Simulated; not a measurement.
Bulk crystal (MoW) after relaxation:

```xyz
2
Lattice="1.5864 -2.2440 0.0000 1.5864 2.2440 0.0000 0.0000 0.0000 4.4857" Properties=species:S:1:pos:R:3 pbc="T T T"
Mo    0.0000    0.0000    0.0000
W     1.5864    0.0000    2.2428
```

Miller indices refer to the conventional cell of Cmmm (No. 65), a = 3.173 Å, b = 4.488 Å, c = 4.486 Å, α = 90.00°, β = 90.00°, γ = 90.00°.

The (111) slab of 5 planes, 9.0 Å thick with 15 Å of vacuum as cut; outer planes MoW (top) and MoW (bottom).

Computed with DFT PBE, scalar-relativistic, plane waves, PAW. Cutoff 420 eV; k points 13×7×1 on the computed 10-atom cell (Γ-centred); Gaussian smearing, width 0.10 eV; no spin polarisation. The cell repeats along c with a dipole correction in the vacuum.

With the atoms at the bulk's places:

- Surface energy (mean of both faces): 3.13 J/m²
- Work function: 4.77 eV

Problem. What changes when all atoms relax within this surface cell and its symmetry?

Solution. The energy falls by 0.075 J/m² a face, and the largest move is 0.09 Å.

* Surface energy (mean of both faces): 3.05 J/m²
* Work function: 4.64 eV

```
plane (bottom to top) atoms spacing to next, bulk (Å) relaxed (Å) change (%) rumpling (Å)
                    1    MoW                      2.243        2.149        -4.2         0.015
                    2    MoW                      2.243        2.252        +0.4         0.005
                    3    MoW                      2.243        2.252        +0.4         0.000
                    4    MoW                      2.243        2.149        -4.2         0.005
                    5    MoW                                                             0.015
```

Spin-orbit coupling is left out, which matters for the bands of heavy elements.

Wall time of the runs, where recorded: PBE single point (2 runs, 2 to 10 atoms), 10 to 65 s each; PBE cell relaxation (2 atoms), 1.8 min; PBE relaxation (10 atoms), 8.7 min. They ran on one thread (processor not recorded). Launch command of the longest: `dft run input.yaml --threads 1 --pin off --max-ram 3072MiB --backend cpu --events-out ev --progress --plain --runs-dir out`. The times give a sense of scale, and aren't a controlled comparison. The program was a development build.
